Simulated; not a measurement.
# Bi2O3 (P-3m1): SCF with some post-processing

A script is to give an SCF with some post-processing; the system is Bi2O3 (P-3m1).

Computed with the Python package of the program. Level of theory: DFT PBEsol, plane waves, PAW.

## 1. Starting point

It takes space group P-3m1 (No. 164, trigonal). Conventional cell: a = 3.854 Å, b = 3.854 Å, c = 5.927 Å, α = 90.00°, β = 90.00°, γ = 120.00°. Around Bi (site symmetry 3m) lie 7 O at 2.30 to 2.65 Å. O (site symmetry 3m) has 4 Bi at 2.30 to 2.34 Å as nearest neighbours. O (site symmetry -3m) has 6 Bi at 2.65 Å as nearest neighbours.

The script holds or builds the structure itself.

## 2. The script

File report.py:

```python
"""Bonding analysis of Bi2O3."""

from pathlib import Path
import warnings

import dft as az
from ase import Atoms
from ase.io import write
import matplotlib.pyplot as plt
import numpy as np
from pymatgen.core import Structure
from pymatgen.symmetry.analyzer import SpacegroupAnalyzer

warnings.simplefilter("ignore", az.DeckWarning)

lattice = az.Lattice.of(
    (3.85352, 0.0, 0.0),
    (-1.92676, 3.33725, 0.0),
    (0.0, 0.0, 5.92726),
)
sites = [
    ("Bi", (2 / 3, 1 / 3, 0.75648)),
    ("Bi", (1 / 3, 2 / 3, 0.24352)),
    ("O", (2 / 3, 1 / 3, 0.36848)),
    ("O", (1 / 3, 2 / 3, 0.63152)),
    ("O", (0.0, 0.0, 0.0)),
]
bi2o3 = az.Crystal(lattice=lattice)
for symbol, position in sites:
    bi2o3 = bi2o3.atom(symbol, position)

model = (
    bi2o3.calculation()
    .functional("pbesol")
    .basis(470)  # plane waves up to this kinetic energy
    .kpoints(6, 6, 3)  # sampling of the Brillouin zone
    .occupations("fixed")  # no smearing
    .scf(tolerance=1e-08)
    .compute(density_of_states={"energy_step": 0.1, "method": "smearing", "broadening_width": 0.1, "projected": True}, band_table=True, populations=True)
    .band_densities([("v1", "v1"), ("c1", "c1")])
)
outcome = model.run()
rep = outcome.report

print("%-22s %14.5f eV" % ("F = E - TS", rep["free_energy_ev"]))
print("%-22s %14.5f eV" % ("E", rep["internal_energy_ev"]))
print("%-22s %14.5f eV" % ("Harris-Foulkes", rep["harris_foulkes_ev"]))
print("%-22s %14.5f eV" % ("Fermi level", rep["fermi_energy_ev"]))

dos = outcome.density_of_states()
energy = np.asarray(dos.energies_ev) - dos.fermi_ev
projected = outcome.projected_density_of_states()
fig, ax = plt.subplots(figsize=(5, 3.4))
for name in sorted({site.species for site in projected.sites}):
    curve = sum(np.sum(part.g_bin_mean_per_ev, axis=0) for site in projected.sites if site.species == name for shell in site.shells for part in shell.curves)
    ax.plot(energy, curve, label=name)
    window = (energy > -4) & (energy <= 0)
    print(f"{name}: {curve[window].sum() * (energy[1] - energy[0]):.3f} projected states in the 4 eV under E_F")
ax.set(xlim=(-8, 6), xlabel="E - E_F (eV)", ylabel="states/eV")
ax.legend()
fig.savefig("pdos.png", dpi=100)

final = Structure(outcome.lattice.cell_ang, [s.symbol for s in outcome.lattice.sites], [s.position_frac for s in outcome.lattice.sites])
analyser = SpacegroupAnalyzer(final, symprec=0.01)
standard = analyser.get_conventional_standard_structure()
print(analyser.get_crystal_system(), analyser.get_space_group_symbol(), len(standard), "atoms in the conventional cell")
print("a b c (A):", [round(x, 4) for x in standard.lattice.abc], " angles:", [round(x, 2) for x in standard.lattice.angles])
print(f"mass density {float(final.density):.3f} g/cm^3")

# direct or indirect, as far as the mesh can tell
levels = np.array(rep["eigenvalues_ev"])
filled = round(rep["n_electrons"] / 2)
top, bottom = levels[:, filled - 1], levels[:, filled]
print("top of band", filled, "at k =", rep["kpoints_frac"][top.argmax()], f"{top.max():.4f} eV")
print("bottom of band", filled + 1, "at k =", rep["kpoints_frac"][bottom.argmin()], f"{bottom.min():.4f} eV")
print(f"gap by band count {bottom.min() - top.max():.3f} eV, least direct gap {(bottom - top).min():.3f} eV")

image = Atoms([s.symbol for s in outcome.lattice.sites], positions=[s.position_ang for s in outcome.lattice.sites], cell=outcome.lattice.cell_ang, pbc=True)
write("final.extxyz", image)

files = Path(outcome.write_results("tables"))
print((files / "populations.tsv").read_text())

# how spread out the top filled and lowest empty bands are
for name, window in zip(("top filled band", "lowest empty band"), outcome.band_densities().windows):
    field = window.outcome.density.channels[0].density_e_per_ang3
    ratio = field.mean() ** 2 / np.mean(field ** 2)
    print(f"{name}: band {window.window.first}, participation ratio {ratio:.3f} of the cell")
```

## 3. What the engine is handed

The engine receives this input:

```yaml
crystal:
  lattice:
    - [3.85352, 0.0, 0.0]
    - [-1.92676, 3.33725, 0.0]
    - [0.0, 0.0, 5.92726]
  atoms:
    - { symbol: Bi, position: [0.6666666666666666, 0.3333333333333333, 0.75648] }
    - { symbol: Bi, position: [0.3333333333333333, 0.6666666666666666, 0.24352] }
    - { symbol: O, position: [0.6666666666666666, 0.3333333333333333, 0.36848] }
    - { symbol: O, position: [0.3333333333333333, 0.6666666666666666, 0.63152] }
    - { symbol: O, position: [0.0, 0.0, 0.0] }
basis:
  ecutwfc: 470.0
kpoints:
  mp_grid:
    grid: [6, 6, 3]
hamiltonian:
  xc: pbesol
scf:
  convergence:
    dr2_threshold: 1.0e-08
  occupations:
    method: fixed
output:
  populations: true
  band_densities:
    - { bands: [v1, v1] }
    - { bands: [c1, c1] }
  dos:
    de: 0.1
    method:
      smearing:
        sigma: 0.1
    projected: true
  eigenvalues: true
```

## 4. Running it

On the command line:

```bash
$ python report.py
```

Standard output:

```text
F = E - TS               -26164.82198 eV
E                        -26164.82198 eV
Harris-Foulkes           -26164.82198 eV
Fermi level                  11.19629 eV
Bi: 1.872 projected states in the 4 eV under E_F
O: 10.531 projected states in the 4 eV under E_F
trigonal P-3m1 5 atoms in the conventional cell
a b c (A): [3.8535, 3.8535, 5.9273]  angles: [90.0, 90.0, 120.0]
mass density 10.151 g/cm^3
top of band 24 at k = [0.0, -0.5, 0.0] 11.1963 eV
bottom of band 25 at k = [0.0, 0.0, 0.3333333333333333] 12.6988 eV
gap by band count 1.503 eV, least direct gap 1.878 eV
# site	symbol	l	j	q
# orbitals = lowdin
# n_electrons = 48.000000
# spilling = 0.004822
0	Bi	0_6S	-	1.928887
0	Bi	1_6P	-	1.739619
0	Bi	2_5D	-	9.996977
1	Bi	0_6S	-	1.928887
1	Bi	1_6P	-	1.739619
1	Bi	2_5D	-	9.996977
2	O	0_2S	-	1.824296
2	O	1_2P	-	4.967144
3	O	0_2S	-	1.824296
3	O	1_2P	-	4.967144
4	O	0_2S	-	1.883008
4	O	1_2P	-	4.971689

top filled band: band 24, participation ratio 0.119 of the cell
lowest empty band: band 25, participation ratio 0.481 of the cell
```

It took 5.3 s on 1 thread of Arm Neoverse V1, shared host; peak memory 0.48 GiB.

It wrote final.extxyz:

```xyz
5
Lattice="3.8535221858536985 0.0 0.0 -1.9267610929268493 3.337248106996242 0.0 0.0 0.0 5.92726" Properties=species:S:1:pos:R:3 pbc="T T T"
Bi       1.92676109       1.11241604       4.48385364
Bi       0.00000000       2.22483207       1.44340636
O        1.92676109       1.11241604       2.18407676
O        0.00000000       2.22483207       3.74318324
O        0.00000000       0.00000000       0.00000000
```

## 5. Size and end state of the run

The report of the run holds:

```csv
item,value
SCF cycles in all,9
k-points solved,17
plane waves,1773
bands,29
valence electrons,48
free energy (eV),-26164.82198
Fermi level (eV),11.196
"lowest empty less highest filled level on the mesh, by band count (eV)",1.503
```

## 6. The density of states that the run wrote

From dos.tsv among the run's results, states per cell in windows of 2 eV from the Fermi level (on a coarse mesh the curve is spiky, and it ends where the bands solved end):

```csv
from,to,states
-10,-8,1.73
-8,-6,0.10
-6,-4,5.31
-4,-2,6.56
-2,0,6.02
0,2,0.54
2,4,3.57
4,6,5.83
```

## 7. Results

| quantity | value |
| --- | --- |
| free energy | -26164.8220 eV (-5232.9644 eV/atom) |
| gap on the mesh | 1.50 eV |

**Reading.** On the mesh the gap is 1.50 eV; the true edges may lie between its points. Gaps at this rung are as a rule too small against experiment. No spin-orbit coupling was included, so the levels of the heavy atoms aren't split. Total energies depend on the potentials; only differences at equal settings carry meaning. A total without «per atom» is that of the cell as typed. A mesh with odd divisions misses the zone boundary, so a gap read on it is an upper bound on this functional's gap. Semilocal gaps usually lie well under measured ones. The Fermi level of a run with fixed occupations marks the highest occupied state on its mesh, not mid-gap. Only differences from the Fermi energy are physical; the zero of the scale is a convention. Projections exist only for the shells that the potentials hold, some of them semicore, and samples at single energies can miss narrow peaks. The crystal has a gap of about 1.50 eV on the mesh; any density of states at or just above the Fermi level is the tail of the broadening. This cell is a computed structure, which may not be the phase found in nature. Levels are Kohn-Sham eigenvalues on this mesh, without spin-orbit coupling. The computed bands are complete only to about 4.6 eV above the Fermi level; beyond that the density of states is undercounted.
